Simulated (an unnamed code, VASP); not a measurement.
## Two plane-wave programs on BaHfO3

```
Ba Hf O
1.0
     4.20474    0.00000    0.00000
     0.00000    4.20474    0.00000
     0.00000    0.00000    4.20480
Ba Hf O
1 1 3
Direct
  0.50000 0.50000 0.99793
  0.00000 0.00000 0.49799
  0.00000 0.50000 0.49804
  0.50000 0.00000 0.49804
  0.00000 0.00000 0.99803
```

The cell comes from a database or a generator and needn't be the stable form of this composition.

Alike in both runs: functional PBE; k mesh 4 × 4 × 4; occupations gaussian, width 0.1 eV; no spin polarisation.

The unnamed code relaxed the structure, and its values are those at the end. VASP's run is a single point on that final structure, the one shown.

|  | VASP | unnamed code |
| --- | --- | --- |
| version | VASP 6.6.1 | unnamed code |
| potentials or method | VASP PAW PBE potentials, release 64 (Ba_sv, Hf_pv, O) | scalar-relativistic, plane waves, PAW |
| plane-wave cutoff (eV) | 520 | 420 |
| valence electrons in the cell | 38 | 54 |

```tsv
	VASP	unnamed code	unnamed code less VASP
gap on the k mesh at the Fermi level (eV)	3.53	3.62	+0.087
least direct gap on the mesh (eV)	3.77	3.75	-0.017
pressure (GPa)	-0.4	0.2	+0.57
```

The two sets of potentials don't hold the same shells in valence.

Caveats: spin-orbit coupling is left out, which moves the levels of the heavy elements. A k mesh can miss the band edges. Expect the measured gap to be larger: semilocal functionals such as PBE lack the derivative discontinuity.
